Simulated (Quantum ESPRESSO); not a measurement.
# ZrS2 in Quantum ESPRESSO: notebook, part 3 of 4

Quantum ESPRESSO 7.5. Earlier steps stand in the parts before.

### 4 Work function, PBE

The input, pw.in:

```
&CONTROL
  calculation = 'scf'
  prefix = 'pwscf'
  outdir = './tmp'
  pseudo_dir = './pseudo'
  tprnfor = .true.
  disk_io = 'low'
/
&SYSTEM
  ibrav = 0
  celldm(1) = 8
  nat = 6
  ntyp = 2
  ecutwfc = 90
  nbnd = 33
  occupations = 'smearing'
  smearing = 'fd'
  degauss = 0.00367493
/
&ELECTRONS
  conv_thr = 6d-09
  electron_maxstep = 150
  mixing_beta = 0.3
  mixing_mode = 'local-TF'
/
ATOMIC_SPECIES
S     32.0600 S.upf
Zr    91.2240 Zr.upf
CELL_PARAMETERS alat
  0.8574630024087  -0.0000000000000   0.0000000000000
 -0.4287315012192   0.7425847428998   0.0000000000000
  0.0000000000000   0.0000000000000   5.6138188470564
ATOMIC_POSITIONS crystal
S      0.6666666667    0.3333333334    0.3155816549
Zr     0.0000000000    0.0000000000    0.3769231546
S      0.3333333333    0.6666666666    0.4382646543
S      0.6666666667    0.3333333334    0.5617353457
Zr     0.0000000000    0.0000000000    0.6230768454
S      0.3333333333    0.6666666666    0.6844183451
K_POINTS automatic
8 8 1 0 0 0
```

The input, pp_density.in:

```
&INPUTPP
  prefix = 'pwscf'
  outdir = './tmp'
  filplot = 'density.dat'
  plot_num = 0
/
&PLOT
  nfile = 1
  filepp(1) = 'density.dat'
  iflag = 3
  output_format = 6
  fileout = 'density.cube'
/
```

The input, pp_potential.in:

```
&INPUTPP
  prefix = 'pwscf'
  outdir = './tmp'
  filplot = 'potential.dat'
  plot_num = 11
/
&PLOT
  nfile = 1
  filepp(1) = 'potential.dat'
  iflag = 3
  output_format = 6
  fileout = 'potential.cube'
/
```

The input, pp_elf.in:

```
&INPUTPP
  prefix = 'pwscf'
  outdir = './tmp'
  filplot = 'elf.dat'
  plot_num = 8
/
&PLOT
  nfile = 1
  filepp(1) = 'elf.dat'
  iflag = 3
  output_format = 6
  fileout = 'elf.cube'
/
```

Potentials or basis: PseudoDojo 0.4 SR PBE stringent.

Run with:

```
$ OMP_NUM_THREADS=1 mpirun -n 2 pw.x -nk 2 -in pw.in > pw.out
$ OMP_NUM_THREADS=1 mpirun -n 1 pp.x -in pp_density.in > pp_density.out
$ OMP_NUM_THREADS=1 mpirun -n 1 pp.x -in pp_potential.in > pp_potential.out
$ OMP_NUM_THREADS=1 mpirun -n 1 pp.x -in pp_elf.in > pp_elf.out
```

pw.out:

```text
This program is part of the open-source Quantum ESPRESSO suite
     for quantum simulation of materials; please cite
         "P. Giannozzi et al., J. Phys.:Condens. Matter 21 395502 (2009);
         "P. Giannozzi et al., J. Phys.:Condens. Matter 29 465901 (2017);
         "P. Giannozzi et al., J. Chem. Phys. 152 154105 (2020);
     in publications or presentations arising from this work. More details at

     Message from routine setup:
     using ibrav=0 with symmetry is DISCOURAGED, use correct ibrav instead

     K-points division:     npool     =       2
     Subspace diagonalization in iterative solution of the eigenvalue problem:
     a serial algorithm will be used

     G-vector sticks info
     --------------------
     sticks:   dense  smooth     PW     G-vecs:    dense   smooth      PW
     Sum        1159    1159    313               211081   211081   31211

     Using Slab Decomposition

     bravais-lattice index     =            0
     lattice parameter (alat)  =       8.0000  a.u.
     unit-cell volume          =    1830.1630 (a.u.)^3
     number of atoms/cell      =            6
     number of atomic types    =            2
     number of electrons       =        48.00
     number of Kohn-Sham states=           33
     kinetic-energy cutoff     =      90.0000  Ry
     charge density cutoff     =     360.0000  Ry
     scf convergence threshold =      6.0E-09
     mixing beta               =       0.3000
     number of iterations used =            8  local-TF  mixing
     Exchange-correlation= PBE
                           (   1   4   3   4   0   0   0)

     celldm(1)=   8.000000  celldm(2)=   0.000000  celldm(3)=   0.000000
     celldm(4)=   0.000000  celldm(5)=   0.000000  celldm(6)=   0.000000

     crystal axes: (cart. coord. in units of alat)
               a(1) = (   0.857463  -0.000000   0.000000 )
               a(2) = (  -0.428732   0.742585   0.000000 )
               a(3) = (   0.000000   0.000000   5.613819 )

     reciprocal axes: (cart. coord. in units 2 pi/alat)
               b(1) = (  1.166231  0.673324 -0.000000 )
               b(2) = (  0.000000  1.346648 -0.000000 )
               b(3) = ( -0.000000 -0.000000  0.178132 )

     PseudoPot. # 1 for S  read from file:
     S.upf
     Pseudo is Norm-conserving + core correction, Zval =  6.0
     Generated using ONCVPSP code by D. R. Hamann
     Using radial grid of 1148 points,  6 beta functions with:
                l(1) =   0
                l(2) =   0
                l(3) =   1
                l(4) =   1
                l(5) =   2
                l(6) =   2

     PseudoPot. # 2 for Zr read from file:
     Zr.upf
     Pseudo is Norm-conserving + core correction, Zval = 12.0
     Generated using ONCVPSP code by D. R. Hamann
     Using radial grid of 1622 points,  6 beta functions with:
                l(1) =   0
                l(2) =   0
                l(3) =   1
                l(4) =   1
                l(5) =   2
                l(6) =   2

     atomic species   valence    mass     pseudopotential
     S                 6.00    32.06000     S ( 1.00)
     Zr               12.00    91.22400     Zr( 1.00)

     12 Sym. Ops., with inversion, found

   Cartesian axes

     site n.     atom                  positions (alat units)
         1        S      tau(   1) = (   0.4287315   0.2475282   1.7716182  )
         2        Zr     tau(   2) = (   0.0000000   0.0000000   2.1159783  )
         3        S      tau(   3) = (  -0.0000000   0.4950565   2.4603384  )
         4        S      tau(   4) = (   0.4287315   0.2475282   3.1534805  )
         5        Zr     tau(   5) = (   0.0000000   0.0000000   3.4978405  )
         6        S      tau(   6) = (  -0.0000000   0.4950565   3.8422006  )

     number of k points=    10  Fermi-Dirac smearing, width (Ry)=  0.0037
                       cart. coord. in units 2pi/alat
        k(    1) = (   0.0000000   0.0000000   0.0000000), wk =   0.0312500
        k(    2) = (   0.0000000   0.1683310   0.0000000), wk =   0.1875000
        k(    3) = (   0.0000000   0.3366619   0.0000000), wk =   0.1875000
        k(    4) = (   0.0000000   0.5049929   0.0000000), wk =   0.1875000
        k(    5) = (   0.0000000  -0.6733238   0.0000000), wk =   0.0937500
        k(    6) = (   0.1457789   0.2524964   0.0000000), wk =   0.1875000
        k(    7) = (   0.1457789   0.4208274   0.0000000), wk =   0.3750000
        k(    8) = (   0.1457789   0.5891583   0.0000000), wk =   0.3750000
        k(    9) = (   0.2915578   0.5049929   0.0000000), wk =   0.1875000
        k(   10) = (   0.2915578   0.6733238   0.0000000), wk =   0.1875000

     Dense  grid:   211081 G-vectors     FFT dimensions: (  45,  45, 288)

     Initial potential from superposition of free atoms

     starting charge      47.9951, renormalised to      48.0000

     negative rho (up, down):  1.052E-05 0.000E+00
     Starting wfcs are   36 randomized atomic wfcs

     Self-consistent Calculation

     iteration #  1     ecut=    90.00 Ry     beta= 0.30
     Davidson diagonalization with overlap
     ethr =  1.00E-02,  avg # of iterations =  3.5

     Threshold (ethr) on eigenvalues was too large:
     Diagonalizing with lowered threshold

     Davidson diagonalization with overlap
     ethr =  7.96E-04,  avg # of iterations =  1.3

     total energy              =    -291.24319899 Ry
     estimated scf accuracy    <       0.38698063 Ry

     iteration #  2     ecut=    90.00 Ry     beta= 0.30
     Davidson diagonalization with overlap
     ethr =  8.06E-04,  avg # of iterations =  1.0

     negative rho (up, down):  4.766E-06 0.000E+00

     total energy              =    -291.16226496 Ry
     estimated scf accuracy    <       0.21256913 Ry

     iteration #  3     ecut=    90.00 Ry     beta= 0.30
     Davidson diagonalization with overlap
     ethr =  4.43E-04,  avg # of iterations =  3.3
[... 115 lines left out ...]
     iteration # 17     ecut=    90.00 Ry     beta= 0.30
     Davidson diagonalization with overlap
     ethr =  3.25E-10,  avg # of iterations =  1.5

     negative rho (up, down):  9.644E-06 0.000E+00

     total energy              =    -291.19469221 Ry
     estimated scf accuracy    <       0.00000003 Ry

     iteration # 18     ecut=    90.00 Ry     beta= 0.30
     Davidson diagonalization with overlap
     ethr =  7.29E-11,  avg # of iterations =  2.5

     End of self-consistent calculation

          k = 0.0000 0.0000 0.0000 ( 26457 PWs)   bands (ev):

   -48.4912 -48.4912 -26.5711 -26.5707 -26.4057 -26.4057 -26.4057 -26.4057
   -12.2695 -12.1127 -11.1141 -10.8984  -3.8375  -3.2469  -2.3247  -2.3247
    -2.3021  -2.3021  -0.9810  -0.0452   0.2874   0.2874   0.3649   0.3649
     2.0082   2.0082   2.0278   2.0278   2.8316   3.0656   5.4710   5.4712
     5.6833

          k = 0.0000 0.1683 0.0000 ( 26426 PWs)   bands (ev):

   -48.4880 -48.4880 -26.5615 -26.5612 -26.4495 -26.4495 -26.4150 -26.4150
   -12.1061 -11.9514 -11.1249 -10.9304  -3.6434  -3.0913  -2.6848  -2.5080
    -2.2382  -2.2049  -0.6702  -0.6385  -0.4585  -0.1193  -0.0228   0.1268
     2.0639   2.0872   2.5086   2.5214   3.0356   3.3254   4.9881   5.0799
     5.3777

          k = 0.0000 0.3367 0.0000 ( 26430 PWs)   bands (ev):

   -48.4802 -48.4802 -26.5557 -26.5556 -26.5361 -26.5359 -26.4375 -26.4375
   -11.7025 -11.5594 -11.1330 -10.9915  -3.3650  -2.9830  -2.8353  -2.5685
    -2.0999  -2.0781  -2.0409  -1.8437  -0.5930  -0.4807  -0.3336  -0.0117
     1.7791   1.8293   3.2028   3.2375   3.4770   3.7198   4.9204   5.2509
     5.4127

          k = 0.0000 0.5050 0.0000 ( 26386 PWs)   bands (ev):

   -48.4724 -48.4724 -26.6556 -26.6556 -26.5142 -26.5140 -26.4599 -26.4599
   -11.3977 -11.3019 -10.9780 -10.8848  -3.7081  -3.5674  -2.9502  -2.5863
    -2.1254  -2.1171  -2.0350  -1.7730  -0.9551  -0.7044  -0.5708  -0.4600
     1.4762   1.5725   3.6400   3.6742   3.9080   4.0283   5.6929   5.8731
     5.9514

          k = 0.0000-0.6733 0.0000 ( 26324 PWs)   bands (ev):

   -48.4692 -48.4692 -26.6969 -26.6969 -26.5044 -26.5043 -26.4691 -26.4691
   -11.3565 -11.3009 -10.7907 -10.7293  -4.0676  -4.0066  -2.7116  -2.3849
    -2.1686  -2.0797  -2.0236  -1.9235  -1.1524  -0.6785  -0.5990  -0.5301
     1.3585   1.4648   3.8222   3.8276   4.1637   4.1690   5.8440   6.1257
     6.3082

          k = 0.1458 0.2525 0.0000 ( 26431 PWs)   bands (ev):

   -48.4825 -48.4825 -26.5453 -26.5450 -26.5184 -26.5183 -26.4358 -26.4358
   -11.8173 -11.6688 -11.1393 -10.9825  -3.3556  -2.9314  -2.8906  -2.5801
    -2.2204  -2.2050  -1.4524  -1.3482  -0.7854  -0.7482  -0.2256   0.0857
     2.3588   2.4262   2.5085   2.5848   3.5139   3.7377   4.9375   5.1445
     5.2011

          k = 0.1458 0.4208 0.0000 ( 26402 PWs)   bands (ev):

   -48.4747 -48.4747 -26.6103 -26.6102 -26.5221 -26.5219 -26.4688 -26.4688
   -11.4148 -11.2881 -11.1094 -11.0118  -3.3248  -3.0798  -2.9608  -2.7286
    -2.4158  -2.0699  -1.9264  -1.7236  -1.2359  -1.1100  -0.5143  -0.2933
     2.0686   2.1877   3.0196   3.1675   3.9840   4.0263   5.0166   5.2094
     5.6912
[... 11 lines left out ...]
   -48.4692 -48.4692 -26.6405 -26.6405 -26.5286 -26.5286 -26.5036 -26.5035
   -11.1524 -11.0560 -11.0224 -10.9874  -3.3327  -3.3097  -3.0844  -2.8628
    -2.2439  -2.0554  -1.8800  -1.7782  -1.7616  -1.5366  -0.8253  -0.7941
     2.5840   2.6122   2.9843   3.2307   3.9523   3.9763   5.1079   5.2592
     6.4047

          k = 0.2916 0.6733 0.0000 ( 26290 PWs)   bands (ev):

   -48.4669 -48.4669 -26.6421 -26.6420 -26.5620 -26.5620 -26.4983 -26.4982
   -11.0976 -11.0651 -10.9042 -10.8860  -3.3808  -3.3727  -3.0142  -2.9359
    -2.4375  -2.3354  -1.7193  -1.6798  -1.6584  -1.5517  -1.1040  -1.0729
     2.5604   2.6288   3.4918   3.5927   3.6336   3.7036   5.3829   5.5443
     6.0158

     the Fermi energy is     0.8499 ev

!    total energy              =    -291.19469220 Ry
     estimated scf accuracy    <          1.7E-09 Ry
     smearing contrib. (-TS)   =      -0.00000040 Ry
     internal energy E=F+TS    =    -291.19469180 Ry

     The total energy is F=E-TS. E is the sum of the following terms:
     one-electron contribution =   -1649.64056312 Ry
     hartree contribution      =     829.77066146 Ry
     xc contribution           =     -65.27326830 Ry
     ewald contribution        =     593.94847816 Ry

     convergence has been achieved in  18 iterations

     Forces acting on atoms (cartesian axes, Ry/au):

     atom    1 type  1   force =     0.00000000    0.00000000   -0.00759854
     atom    2 type  2   force =    -0.00000000   -0.00000000   -0.00162006
     atom    3 type  1   force =     0.00000000    0.00000000    0.00371331
     atom    4 type  1   force =     0.00000000   -0.00000000   -0.00371331
     atom    5 type  2   force =     0.00000000    0.00000000    0.00162006
     atom    6 type  1   force =     0.00000000   -0.00000000    0.00759854

     Total force =     0.012178     Total SCF correction =     0.000113

=------------------------------------------------------------------------------=
   JOB DONE.
=------------------------------------------------------------------------------=
```

Wall time 3 min (2 MPI ranks of Intel Xeon 6975P-C (Granite Rapids), shared host); peak memory 0.88 GiB.

Results:

```
Free energy                            : -3961.9056 eV
Largest force                          : 0.195 eV/Å
Band gap on the k mesh                 : 0.99 eV, indirect (least direct gap 1.64 eV)
Ionisation potential of the upper face : 6.36 eV
Electron affinity of the upper face    : 5.36 eV
```

Forces in eV/Å, atoms in the order of the input:
```
S    0.000  0.000 -0.195
Zr   0.000  0.000 -0.042
S    0.000  0.000  0.095
S    0.000  0.000 -0.095
Zr   0.000  0.000  0.042
S    0.000  0.000  0.195
```

Caveat: ionisation potential and electron affinity come from Kohn-Sham levels, which understate the gap. PBE gaps usually lie below the measured ones, often by a third to a half.

### 5 Work function, PBE

pw.in, as its differences from that of step 4:

```diff
@@ -13,3 +13,3 @@
   ntyp = 2
-  ecutwfc = 90
+  ecutwfc = 66
   nbnd = 33
```

pp_density.in is that of step 4.

pp_potential.in is that of step 4.

pp_elf.in is that of step 4.

Potentials or basis: PseudoDojo 0.4.1 SR PBE standard.

Run with:

```
$ OMP_NUM_THREADS=1 mpirun -n 2 pw.x -nk 2 -in pw.in > pw.out
$ OMP_NUM_THREADS=1 mpirun -n 1 pp.x -in pp_density.in > pp_density.out
$ OMP_NUM_THREADS=1 mpirun -n 1 pp.x -in pp_potential.in > pp_potential.out
$ OMP_NUM_THREADS=1 mpirun -n 1 pp.x -in pp_elf.in > pp_elf.out
```

pw.out:

```text
This program is part of the open-source Quantum ESPRESSO suite
     for quantum simulation of materials; please cite
[... 13 lines left out ...]
     --------------------
     sticks:   dense  smooth     PW     G-vecs:    dense   smooth      PW
     Sum         847     847    253               132659   132659   20417

     Using Slab Decomposition

     bravais-lattice index     =            0
     lattice parameter (alat)  =       8.0000  a.u.
     unit-cell volume          =    1830.1630 (a.u.)^3
     number of atoms/cell      =            6
     number of atomic types    =            2
     number of electrons       =        48.00
     number of Kohn-Sham states=           33
     kinetic-energy cutoff     =      66.0000  Ry
     charge density cutoff     =     264.0000  Ry
     scf convergence threshold =      6.0E-09
     mixing beta               =       0.3000
     number of iterations used =            8  local-TF  mixing
     Exchange-correlation= PBE
                           (   1   4   3   4   0   0   0)

     celldm(1)=   8.000000  celldm(2)=   0.000000  celldm(3)=   0.000000
     celldm(4)=   0.000000  celldm(5)=   0.000000  celldm(6)=   0.000000

     crystal axes: (cart. coord. in units of alat)
               a(1) = (   0.857463  -0.000000   0.000000 )
               a(2) = (  -0.428732   0.742585   0.000000 )
               a(3) = (   0.000000   0.000000   5.613819 )

     reciprocal axes: (cart. coord. in units 2 pi/alat)
               b(1) = (  1.166231  0.673324 -0.000000 )
               b(2) = (  0.000000  1.346648 -0.000000 )
               b(3) = ( -0.000000 -0.000000  0.178132 )

     PseudoPot. # 1 for S  read from file:
     S.upf
     Pseudo is Norm-conserving + core correction, Zval =  6.0
     Generated using ONCVPSP code by D. R. Hamann
     Using radial grid of 1146 points,  6 beta functions with:
                l(1) =   0
                l(2) =   0
                l(3) =   1
                l(4) =   1
                l(5) =   2
                l(6) =   2

     PseudoPot. # 2 for Zr read from file:
     Zr.upf
     Pseudo is Norm-conserving + core correction, Zval = 12.0
     Generated using ONCVPSP code by D. R. Hamann
     Using radial grid of 1622 points,  6 beta functions with:
[... 27 lines left out ...]
        k(    3) = (   0.0000000   0.3366619   0.0000000), wk =   0.1875000
        k(    4) = (   0.0000000   0.5049929   0.0000000), wk =   0.1875000
        k(    5) = (   0.0000000  -0.6733238   0.0000000), wk =   0.0937500
        k(    6) = (   0.1457789   0.2524964   0.0000000), wk =   0.1875000
        k(    7) = (   0.1457789   0.4208274   0.0000000), wk =   0.3750000
        k(    8) = (   0.1457789   0.5891583   0.0000000), wk =   0.3750000
        k(    9) = (   0.2915578   0.5049929   0.0000000), wk =   0.1875000
        k(   10) = (   0.2915578   0.6733238   0.0000000), wk =   0.1875000

     Dense  grid:   132659 G-vectors     FFT dimensions: (  36,  36, 240)

     Initial potential from superposition of free atoms

     starting charge      47.9951, renormalised to      48.0000

     negative rho (up, down):  2.741E-05 0.000E+00
     Starting wfcs are   36 randomized atomic wfcs

     Self-consistent Calculation

     iteration #  1     ecut=    66.00 Ry     beta= 0.30
     Davidson diagonalization with overlap
     ethr =  1.00E-02,  avg # of iterations =  3.5

     Threshold (ethr) on eigenvalues was too large:
     Diagonalizing with lowered threshold

     Davidson diagonalization with overlap
     ethr =  7.96E-04,  avg # of iterations =  1.2

     total energy              =    -291.50839484 Ry
     estimated scf accuracy    <       0.38719456 Ry
[... 144 lines left out ...]
     iteration # 19     ecut=    66.00 Ry     beta= 0.30
     Davidson diagonalization with overlap
     ethr =  9.11E-11,  avg # of iterations =  2.3

     End of self-consistent calculation

          k = 0.0000 0.0000 0.0000 ( 16575 PWs)   bands (ev):

   -48.4913 -48.4913 -26.5712 -26.5708 -26.4058 -26.4058 -26.4058 -26.4058
   -12.2696 -12.1128 -11.1142 -10.8985  -3.8374  -3.2469  -2.3247  -2.3247
    -2.3021  -2.3021  -0.9811  -0.0453   0.2873   0.2873   0.3648   0.3648
     2.0081   2.0081   2.0277   2.0277   2.8314   3.0655   5.4708   5.4712
     5.6832
[... 19 lines left out ...]
   -48.4725 -48.4725 -26.6558 -26.6557 -26.5143 -26.5141 -26.4600 -26.4600
   -11.3978 -11.3021 -10.9782 -10.8849  -3.7081  -3.5674  -2.9503  -2.5863
    -2.1254  -2.1171  -2.0351  -1.7730  -0.9552  -0.7045  -0.5708  -0.4600
     1.4761   1.5724   3.6399   3.6741   3.9079   4.0282   5.6927   5.8728
     5.9512

          k = 0.0000-0.6733 0.0000 ( 16580 PWs)   bands (ev):

   -48.4693 -48.4693 -26.6970 -26.6970 -26.5046 -26.5044 -26.4692 -26.4692
   -11.3566 -11.3011 -10.7909 -10.7295  -4.0676  -4.0066  -2.7116  -2.3849
    -2.1687  -2.0798  -2.0237  -1.9235  -1.1524  -0.6786  -0.5990  -0.5302
     1.3584   1.4647   3.8221   3.8275   4.1636   4.1689   5.8438   6.1255
     6.3081
[... 35 lines left out ...]
   -48.4670 -48.4670 -26.6422 -26.6421 -26.5621 -26.5621 -26.4984 -26.4983
   -11.0977 -11.0652 -10.9043 -10.8861  -3.3808  -3.3727  -3.0142  -2.9359
    -2.4375  -2.3354  -1.7193  -1.6798  -1.6584  -1.5517  -1.1040  -1.0730
     2.5603   2.6286   3.4917   3.5925   3.6335   3.7034   5.3827   5.5441
     6.0155

     the Fermi energy is     0.8498 ev

!    total energy              =    -291.45973952 Ry
     estimated scf accuracy    <          2.5E-10 Ry
     smearing contrib. (-TS)   =      -0.00000040 Ry
     internal energy E=F+TS    =    -291.45973912 Ry

     The total energy is F=E-TS. E is the sum of the following terms:
     one-electron contribution =   -1649.63792948 Ry
     hartree contribution      =     829.77164997 Ry
     xc contribution           =     -65.54193776 Ry
     ewald contribution        =     593.94847815 Ry

     convergence has been achieved in  19 iterations

     Forces acting on atoms (cartesian axes, Ry/au):

     atom    1 type  1   force =     0.00000000   -0.00000000   -0.00759680
     atom    2 type  2   force =     0.00000000    0.00000000   -0.00161749
     atom    3 type  1   force =     0.00000000   -0.00000000    0.00371816
     atom    4 type  1   force =     0.00000000    0.00000000   -0.00371816
     atom    5 type  2   force =    -0.00000000   -0.00000000    0.00161749
     atom    6 type  1   force =     0.00000000    0.00000000    0.00759680

     Total force =     0.012178     Total SCF correction =     0.000028

=------------------------------------------------------------------------------=
   JOB DONE.
=------------------------------------------------------------------------------=
```

Wall time 1.7 min (2 MPI ranks of Intel Xeon 6975P-C (Granite Rapids), shared host); peak memory 0.56 GiB.

Results:

| Quantity | Value |
| --- | --- |
| Free energy | -3965.5118 eV |
| Largest force | 0.195 eV/Å |
| Band gap on the k mesh | 0.99 eV, indirect (least direct gap 1.64 eV) |
| Ionisation potential of the upper face | 6.36 eV |
| Electron affinity of the upper face | 5.36 eV |

Forces in eV/Å, atoms in the order of the input:
```
S    0.000  0.000 -0.195
Zr   0.000  0.000 -0.042
S    0.000  0.000  0.096
S    0.000  0.000 -0.096
Zr   0.000  0.000  0.042
S    0.000  0.000  0.195
```

Caveat: ionisation potential and electron affinity come from Kohn-Sham levels, which understate the gap.

(Continued in part 4 of 4.)
